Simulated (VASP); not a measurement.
Runs of VASP 6.6.1 on CoO. It takes space group I4/mmm (No. 139, tetragonal). The conventional cell has a = 3.016 Å, b = 3.016 Å, c = 4.215 Å, α = 90.00°, β = 90.00°, γ = 90.00°. Around Co (site symmetry 4/mmm) lie 6 O at 2.11 to 2.13 Å. Around O (site symmetry 4/mmm) lie 6 Co at 2.11 to 2.13 Å. 

```tsv
level	potentials or basis	spin	U	fixed moment (μB)	gap on the mesh (eV)	pressure (GPa)	moment (μB)
LDA+U	VASP PAW LDA potentials, release 64 (Co, O)	collinear, zero start	Co d U = 7 eV	-	none	-36.3	0.00
LDA+U	VASP PAW LDA potentials, release 64 (Co, O)	collinear, ferromagnetic start	Co d U = 7 eV	-	none	(a)	3.00
LDA+U	VASP PAW LDA potentials, release 64 (Co, O)	collinear, ferromagnetic start	Co d U = 7 eV	3	-	-18.5	3.00
LDA+U	VASP PAW LDA potentials, release 64 (Co, O)	collinear, random start	Co d U = 3 eV	-	none	-16.5	3.00
LDA+U	VASP PAW LDA potentials, release 64 (Co, O)	collinear, ferromagnetic start	Co d U = 3 eV	-	none	(b)	3.00
LDA+U	VASP PAW LDA potentials, release 64 (Co, O)	collinear, random start	Co d U = 7 eV	-	none	-18.5	3.00
PBE	VASP PAW PBE potentials, release 64 (Co, O)	collinear, ferromagnetic start	-	-	none	-1.1	2.85
```

Alike in all rows: task single point; cell as given; k mesh 9 × 9 × 9; cutoff (eV) 520; smearing gaussian 0.05 eV.

Question: Fill in the values left out.

Answer: (a) -18.6; (b) -16.4.

Caveats: a cell with one magnetic atom can't hold antiferromagnetic order, which such compounds often take (some runs); the pressure on the cell as given is tens of GPa (some runs); the total moment is fixed, so each spin has its own Fermi level (some runs); semilocal functionals often make such compounds metallic where correlation or magnetic order opens a gap, which also shifts bond lengths (some runs).

A gap of «none» marks a metal or a gap under the smearing width.

Wall times with 2 atoms in the input: LDA+U single point (6 runs), 28 to 52 s each; PBE single point, 71 s. They ran on one MPI rank of Intel Xeon Platinum 8375C (Ice Lake). Launch command: `mpirun -np 1 vasp_std > vasp.out`. This isn't a like-for-like benchmark. The hosts were shared, so the times are rough.
